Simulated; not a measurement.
## AlGa3N4, space group P-43m: a relaxation of cell and ions

Computed with an electronic-structure code through its Python package.

The script, `vcrelax_alga3n4.py`:
```python
# -*- coding: utf-8 -*-
"""Cell relaxation of AlGa3N4."""

import json

import dft as az
from ase.data import atomic_numbers
import numpy as np
from pymatgen.core import Lattice, Structure
from pymatgen.io.ase import AseAtomsAdaptor
import spglib

config = {
    "kmesh": (4, 4, 4),
    "fmax": 0.02,
}

def edges_and_angles(cell):
    cell = np.asarray(cell)
    a, b, c = np.linalg.norm(cell, axis=1)
    cosines = cell[1] @ cell[2] / (b * c), cell[0] @ cell[2] / (a * c), cell[0] @ cell[1] / (a * b)
    return (a, b, c, *np.degrees(np.arccos(cosines)))

pmg_structure = Structure(
    Lattice([(4.471685, 0.0, 0.0), (0.0, 4.471685, 0.0), (0.0, 0.0, 4.471685)]),
    ["Al", "Ga", "Ga", "Ga", "N", "N", "N", "N"],
    [
        (0.0, 0.0, 0.0),
        (0.5, 0.5, 0.0),
        (0.5, 0.0, 0.5),
        (0.0, 0.5, 0.5),
        (0.755714, 0.755714, 0.244286),
        (0.755714, 0.244286, 0.755714),
        (0.244286, 0.755714, 0.755714),
        (0.244286, 0.244286, 0.244286),
    ],
)
alga3n4 = az.Crystal.from_ase(AseAtomsAdaptor.get_atoms(pmg_structure))

# part of the cell is held
calc = (
    alga3n4.calculation()
    .basis(21 * az.Ha)
    .kpoints(mesh=config["kmesh"])
    .occupations(az.OccupationsMethod.COLD)
    .functional(az.Functional.PBE)
    .relax(force_tolerance=config["fmax"], fix_cell=["a", "angles"])
    .band_table()
)
res = calc.run(events_out="stream.ndjson")
with open("stream.ndjson") as stream:
    events = [json.loads(line) for line in stream]
steps = [e["data"] for e in events if e["event"] == "relax_step"]
summary = res.report
for s in steps:
    flag = "" if s["accepted"] else "  (rejected)"
    print("step %2d  E = %.5f eV  Fmax = %.4f eV/A%s" % (s["step"], s["lagrangian_ev"], s["allowed_force_max_ev_ang"], flag))

first, last = steps[0], steps[-1]
symbols = [site.symbol for site in res.lattice.sites]
print(f"energy gained {first['lagrangian_ev'] - last['lagrangian_ev']:.4f} eV in {len(steps) - 1} steps")
for label, vectors in (("before", first["cell_ang"]), ("after", res.lattice.cell_ang)):
    print(label, "a b c (A) {:.4f} {:.4f} {:.4f}  angles {:.2f} {:.2f} {:.2f}".format(*edges_and_angles(vectors)), f" V = {abs(np.linalg.det(vectors)):.3f} A^3")
print("final stress (GPa):", np.round(np.diag(summary["stress_gpa"]), 3) + 0.0)

fractions = [site.position_frac for site in res.lattice.sites]
numbers = [atomic_numbers[s] for s in symbols]
for tolerance in (1e-3, 1e-2, 1e-1):
    print(f"space group at {tolerance} A:", spglib.get_spacegroup((res.lattice.cell_ang, fractions, numbers), symprec=tolerance))

print("atom   start x y z (A)              end x y z (A)")
for symbol, a, b in zip(symbols, first["positions_ang"], last["positions_ang"]):
    print(f"{symbol:3s}", " ".join(f"{v:8.4f}" for v in a), "  ", " ".join(f"{v:8.4f}" for v in b))

moved = np.linalg.norm(np.array(last["positions_ang"]) - np.array(first["positions_ang"]), axis=1)
print("displacement by atom (A):", " ".join(f"{s}:{d:.3f}" for s, d in zip(symbols, moved)))

for key in ("converged", "n_iterations", "n_electrons", "n_kpoints", "n_pw", "n_symmetry_ops", "free_energy_ev", "fermi_energy_ev"):
    print(f"{key:18s} {summary[key]}")

# band edges over the mesh points; the true edges can lie between them
levels = np.array(summary["eigenvalues_ev"])
filled = round(summary["n_electrons"] / 2)
top, bottom = levels[:, filled - 1], levels[:, filled]
print("top of band", filled, "at k =", summary["kpoints_frac"][top.argmax()], f"{top.max():.4f} eV")
print("bottom of band", filled + 1, "at k =", summary["kpoints_frac"][bottom.argmin()], f"{bottom.min():.4f} eV")
print(f"gap by band count {bottom.min() - top.max():.3f} eV, least direct gap {(bottom - top).min():.3f} eV")
```

```console
$ python vcrelax_alga3n4.py
DeckWarning: crystal.symmetry: narrowed to the stabiliser of the fixed cell quantities (relax.cell.fix) — unitary ops 24 → 8. The narrowing is safe, since a smaller group never makes results wrong: the run goes on under it, on as many k-points as the starting group would need, or more. Excluded: 16 operations that would move a fixed cell quantity at a test strain (relax.cell.fix fixes a, alpha, beta, gamma). The cell can leave their symmetry as it relaxes.
step  1  E = -13427.90796 eV  Fmax = 0.0032 eV/A
step  2  E = -13427.93479 eV  Fmax = 0.0110 eV/A
step  3  E = -13427.94033 eV  Fmax = 0.0030 eV/A
step  4  E = -13427.94033 eV  Fmax = 0.0004 eV/A
step  5  E = -13427.94049 eV  Fmax = 0.0004 eV/A
energy gained 0.0325 eV in 4 steps
before a b c (A) 4.4717 4.4717 4.4717  angles 90.00 90.00 90.00  V = 89.416 A^3
after a b c (A) 4.4717 4.5249 4.5249  angles 90.00 90.00 90.00  V = 91.556 A^3
final stress (GPa): [1.434 0.    0.   ]
space group at 0.001 A: P-42m (111)
space group at 0.01 A: P-42m (111)
space group at 0.1 A: P-43m (215)
atom   start x y z (A)              end x y z (A)
Al    0.0000   0.0000   0.0000     -0.0000   0.0000  -0.0000
Ga    2.2358   2.2358   0.0000      2.2358   2.2624   0.0000
Ga    2.2358   0.0000   2.2358      2.2358   0.0000   2.2624
Ga    0.0000   2.2358   2.2358     -0.0000   2.2624   2.2624
N     3.3793   3.3793   1.0924      3.3799   3.4195   1.1054
N     3.3793   1.0924   3.3793      3.3799   1.1054   3.4195
N     1.0924   3.3793   3.3793      1.0918   3.4195   3.4195
N     1.0924   1.0924   1.0924      1.0918   1.1054   1.1054
displacement by atom (A): Al:0.000 Ga:0.027 Ga:0.027 Ga:0.038 N:0.042 N:0.042 N:0.057 N:0.018
converged          True
n_iterations       5
n_electrons        62.0
n_kpoints          18
n_pw               2865
n_symmetry_ops     8
free_energy_ev     -13427.940488394663
fermi_energy_ev    9.833312299073606
top of band 31 at k = [0.0, 0.0, 0.0] 8.6956 eV
bottom of band 32 at k = [0.0, 0.0, 0.0] 10.8302 eV
gap by band count 2.135 eV, least direct gap 2.135 eV
```
(Warnings from the package without file and line.)

Notes:
- Absolute energies stand on the zero of these potentials, so only differences at equal settings mean something. A total without «per atom» is that of the cell as typed.
- Semilocal gaps usually lie well under measured ones.
- Part of the cell is held or a pressure is applied, so the end point needn't be the zero-pressure lattice.
- An absolute Fermi energy rests on an arbitrary zero of the periodic potential and has no direct meaning.
- Energies along a relaxation are free energies. Rows at an unchanged volume are solved on a plane-wave basis chosen afresh for that cell, so the energy jumps there and such rows are no steps of the walk.
- The cell relaxed to the group P-42m; tensors and edges are in the axes of the typed cell.
- In a crystal with a gap the Fermi level's place inside it depends on smearing and mesh.
- The structure comes from a database of computed cells and needn't be a stable or known phase.
- Levels are Kohn-Sham eigenvalues on this mesh, without spin-orbit coupling.
- Finished in 23 s on 1 thread of Intel(R) Xeon(R) 6975P-C (Granite Rapids) (shared host), peak memory 0.54 GiB.

(A comment or docstring line of the script was reworded after the run, the code is as it ran; lines on the test bed's own set-up are left out of the output.)
